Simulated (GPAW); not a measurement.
MgCo3C, 5 atoms in the cell. It takes space group Pm-3m (No. 221, cubic). Conventional cell: a = 3.762 Å, b = 3.762 Å, c = 3.762 Å, α = 90.00°, β = 90.00°, γ = 90.00°. Co (site symmetry 4/mmm) has 2 C at 1.88 Å as nearest neighbours. Mg (site symmetry m-3m) is surrounded by 12 Co at 2.66 Å. Around C (site symmetry m-3m) lie 6 Co at 1.88 Å. The cell comes from a database or a generator and needn't be the stable form of this composition.

| Item | Value |
| --- | --- |
| Program | GPAW 26.7.0 |
| Task | phonons |
| Functional | revPBE |
| Dispersion | D4 |
| Potentials or basis | the program's PAW data sets (release 1.2.1) made for this functional |
| Cutoff | 800 eV |
| Basis | pw |
| k mesh | 6 × 6 × 6 |
| Occupations | fermi-dirac, width 0.05 eV |
| Spin | collinear spin, ferromagnetic start |
| Starting moments | [2.0, 2.0, 2.0, 0.0, 0.0] μB |
| Maxiter | 80 |
| Convergence | density=1e-06 eigenstates=1e-09 |
| Supercell | 1 × 1 × 1 |
| Supercell k mesh | 6 × 6 × 6 |
| Displacement | 0.03 |
| Relaxed first | ions |
| Mixer | pulay beta=0.25 nmaxold=5 weight=1.0 |

Potentials or basis: the program's PAW data sets (release 1.2.1) made for this functional, pw.

Run with:

```bash
$ OMP_NUM_THREADS=1 python run.py
```

Hardware: 1 thread of Arm Neoverse V1 (shared host).

Problem. Estimate the wall time of this run.

Solution. It took 34 min on 1 thread of Arm Neoverse V1 (shared host), peak memory 0.68 GiB. Counts: scf iterations 136, plane waves 2800, bands 40, k points 20.
